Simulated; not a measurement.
## SnPt3

The computed numbers are results of PBE with spin–orbit coupling (two-component spinors) in a plane-wave PAW code at 420 eV, Γ-centred 8×8×8 mesh, 0.05 eV Gaussian smearing; PAW files: the program's generated set soft_2.

```
Sn Pt
1.0
     4.05980    0.00000    0.00000
     0.00000    4.05980    0.00000
     0.00000    0.00000    4.05980
Sn Pt
1 3
Direct
  0.00000 0.00000 0.00000
  0.00000 0.50000 0.50000
  0.50000 0.00000 0.50000
  0.50000 0.50000 0.00000
```

The chain of runs began from a cell as deposited in COD, expanded in volume.

The cell is relaxed to zero pressure at this level.

The cell has space group Pm-3m (read at 0.01 Å). In it the stress is 0.00, 0.00, 0.00, 0.00, 0.00, 0.00 GPa and the largest force component 0.000 eV/Å. Each change below starts from this cell, without further relaxation. Stress is in GPa, positive in compression, in the order xx, yy, zz, yz, xz, xy; energies are counted from the cell above and are free energies with the smearing's entropy, which match forces and stress in a metal.

Question: One atom was moved along a Cartesian axis, and these forces appeared. Which atom, and about how far?
| atom | Fx (eV/Å) | Fy | Fz |
| --- | --- | --- | --- |
| Sn1 | -0.105 | 0.000 | 0.000 |
| Pt2 | -0.031 | 0.000 | 0.000 |
| Pt3 | 0.068 | 0.000 | 0.000 |
| Pt4 | 0.068 | 0.000 | 0.000 |

Answer: Atom 1 (Sn) is moved by 0.02 Å along x; the energy changes by 1.0 meV per cell.

Question: What stress follows from an engineering strain of -2 % in xy, atoms carried along?

Answer: 0.15, 0.15, -0.04, 0.00, 0.00, 1.31 GPa; the energy changes by 5.5 meV per cell.
The change of the stress over the strain gives a clamped-atom stiffness of about 66 GPa for this component.
In a harmonic crystal the energy would rise by V(½Cε² − σ₀ε), with σ₀ the stress of the unstrained cell, = 5.5 meV, which matches. The relaxed cell is 5 % larger in volume than the cell of this structure in the Crystallography Open Database (16.00 Å³/atom, 1981).

Timing: 3 timed runs behind this (inputs of 4 atoms) needed 60 s to 2.8 min of wall time each, on 4 threads of Arm Neoverse N1. Launch command: `dft run input.yaml --threads 4 --pin off --max-ram 7168MiB --backend cpu --events-out ev --progress --plain --runs-dir out`. The hosts were shared, so the times are rough. The program was a development build.
